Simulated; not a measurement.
Runs of the program on HfW2. Symmetry: Fmmm, No. 69, orthorhombic system. Conventional cell: a = 3.236 Å, b = 4.747 Å, c = 13.802 Å, α = 90.00°, β = 90.00°, γ = 90.00°. W (site symmetry mm2) is surrounded by 6 W at 2.67 to 2.87 Å and 2 Hf at 2.89 Å. Around Hf (site symmetry mmm) lie 6 Hf at 2.87 to 3.24 Å and 4 W at 2.89 Å. The cell comes from a database or a generator and needn't be the stable form of this composition.

```tsv
level	cutoff (eV)	gap on the mesh (eV)	pressure (GPa)	relaxed volume (Å³/atom)
LDA	420	none	0.0	16.65
PBEsol	420	none	0.0	(b)
RPBE	420	none	0.0	17.96
revPBE	420	none	0.0	(a)
r2SCAN	500	none	0.0	17.41
```

Alike in all rows: task relaxation of cell and atoms; potentials or basis built-in PAW; no spin polarisation; cell relaxed; k mesh 10 × 10 × 10; smearing fermi-dirac 0.05 eV.

Task: Fill in the values left out.

Result: (a) 17.88; (b) 17.06.

Caveats: the plane-wave basis is chosen anew once the cell has moved, so the energies of steps on either side of that aren't comparable; the PAW data sets come from PBE, with cores solved anew for the run's functional, which leaves a small shift of forces and pressure.

A k mesh can miss the band edges, and the runs leave out spin-orbit coupling on Hf, W.

A gap of «none» marks a metal or a gap under the smearing width.

Runs at the PBE level aren't shown here.

Wall times with 3 atoms in the input: LDA cell relaxation, 46 s; RPBE cell relaxation, 48 s; revPBE cell relaxation, 48 s; PBEsol cell relaxation, 53 s; r2SCAN cell relaxation, 98 s. They ran on 2 threads of Arm Neoverse V2. Each time covers all that its run computed. The hosts were shared, and the program was a development build.
